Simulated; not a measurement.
## Elastic constants of InGaP2: input and output

The calculation used an electronic-structure code, DFT PBE, scalar-relativistic, plane waves, PAW.

Launched with:
```bash
dft run input.yaml --threads 2 --pin off --max-ram 7168MiB --backend cpu --events-out ev --progress --plain --runs-dir out
```

Input (bare energies are in eV):
```yaml
crystal:
  lattice:
    - [2.0267135241, 1.1701235987, 6.6455127373]
    - [-2.0267135241, 1.1701235987, 6.6455127373]
    - [0.0, -2.3402471974, 6.6455127373]
  atoms:
    - { symbol: In, position: [0.5005225286, 0.5005225286, 0.5005225286] }
    - { symbol: Ga, position: [0.0002202283, 0.0002202283, 0.0002202283] }
    - { symbol: P, position: [0.1194967965, 0.1194967965, 0.1194967965] }
    - { symbol: P, position: [0.6297594466, 0.6297594466, 0.6297594466] }
basis:
  ecutwfc: 420
kpoints:
  mp_grid: { grid: [12, 12, 12] }
hamiltonian:
  xc: pbe
scf:
  occupations: { method: fixed }
output:
  forces: true
  stress: true
  eigenvalues: true
  polarization: {}
elastic:
  mode: clamped_ion
  stencil: two_point
```

From the output:
```
--- Elastic constants: 3 strain directions × 2 members + reference (group order 6) ---
  dense FFT box of the reference and of every strained cell: 48×48×48
  strains applied: 11, 33, 23; error gains: componentwise 1.00 (the most a stress slope's error grows in a printed constant), spectral 1.41 (1 for all six strains in a standard setting)
  C = ∂σ_k/∂η_j (tension-positive GPa; Voigt order 11 22 33 23 13 12):
       142.416     33.933     20.963    -20.470     -0.000     -0.000
        33.933    142.416     20.963     20.470      0.000     -0.000
        20.962     20.962    163.519      0.000     -0.000      0.000
       -20.469     20.469      0.000     41.730      0.000      0.000
        -0.000      0.000     -0.000      0.000     41.730    -20.469
         0.000     -0.000     -0.000      0.000    -20.470     54.242
  reference stress σ⁰ (GPa):     -0.001     -0.001     -0.003     -0.000     -0.000     -0.000
  C* (energy form; C + prestress term) asymmetry max|C*_kj − C*_jk| = 2.889e-3 GPa — a small one proves nothing (zero by symmetry where the batch's group is 432, −43m or m−3m); a large one is finite-difference/SCF noise where every solve ...
  moduli (Voigt/Reuss/Hill, GPa): K = 66.67/66.64/66.66   G = 52.37/42.24/47.31   E = 114.77   ν = 0.213
  mechanically stable: yes (min eigenvalue of sym C = 26.58 GPa)
  e, the proper piezoelectric tensor (elastic.mode: clamped_ion; C/m²; rows x y z; Voigt order 11 22 33 23 13 12):
      -0.00000    0.00000    0.00000   -0.00000    0.49121   -0.69392
      -0.69392    0.69392   -0.00000    0.49121   -0.00000    0.00000
       0.49178    0.49178   -0.93985    0.00000    0.00000   -0.00000
  ±, each entry's uncertainty from the finite density of the strings (C/m²), an estimate: the size of the correction for it that the entry includes:
       0.00000    0.00000    0.00000    0.00000    0.00154    0.00264
       0.00264    0.00264    0.00000    0.00154    0.00000    0.00000
       0.01742    0.01742    0.00047    0.00000    0.00000    0.00000
  the group's symmetry takes up to 2.2e-6 C/m² out of the measured responses: error of the strings' finite density and of the mesh across them, as far as it breaks the symmetry (raise kpoints.mp_grid and any string_points); the largest step ...
  strain η (Voigt 11):  stress-route row diagonal C_11 = 142.42 GPa, energy-path curvature d²(F+E_count+ΔE)/dδ²/Ω₀ = 142.44 GPa
         δ    σ_11 (GPa) F (eV) n_scf n_hpsi n_pw
    -2.000e-3      -0.2884      -10893.4225863      12  306037   1863
     2.000e-3       0.2813      -10893.4225924      12  298813   1871
  strain η (Voigt 33):  stress-route row diagonal C_33 = 163.52 GPa, energy-path curvature d²(F+E_count+ΔE)/dδ²/Ω₀ = 163.57 GPa
         δ    σ_33 (GPa) F (eV) n_scf n_hpsi n_pw
    -2.000e-3      -0.3330      -10893.4225578      12  120284   1862
     2.000e-3       0.3211      -10893.4225694      12  118101   1871
  strain η (Voigt 23):  stress-route row diagonal C_44 = 41.73 GPa, energy-path curvature d²(F+E_count+ΔE)/dδ²/Ω₀ = 41.77 GPa
         δ    σ_23 (GPa) F (eV) n_scf n_hpsi n_pw
    -2.000e-3      -0.0836      -10893.4227082      11  268597   1867
     2.000e-3       0.0833      -10893.4227083      11  269133   1866
--- Formal polarisation (Berry phase): one branch of a lattice of values; only differences between neighbouring runs are physical ---
  axis mesh electronic ionic p = total spread (rad) least overlap resolved gap  δp at fixed H ≤   (phases in cycles; p mod 1; gap in eV; gap and δp judge the states as solved, not the mesh's step, its ...
  b1    12×12×12        0.99911703    10.25593706    11.25505408      0.329753         0.8289        0.5338           1.4e-5
  b2    12×12×12        0.99911703    10.25593706    11.25505408      0.329753         0.8289        0.5338           1.4e-5
  b3    12×12×12        0.99911703    10.25593706    11.25505408      0.329753         0.8289        0.5338           1.4e-5
  quantum along a1:   0.07450926 e/Å² =   119.377002 µC/cm²
  quantum along a2:   0.07450926 e/Å² =   119.377002 µC/cm²
  quantum along a3:   0.07450926 e/Å² =   119.377002 µC/cm²
  P = ( -0.00000000,  -0.00000000,   2.37297677) e/Å² = (   -0.000000,    -0.000000,  3801.927934) µC/cm²  (mod the quanta)
```

The run took 10 min on 2 threads of Intel(R) Xeon(R) Processor @ 2.70GHz, on a shared host, peak memory 1.7 GiB.

Clamped-ion constants are upper bounds: once the atoms relax, a strain can turn out softer or unstable.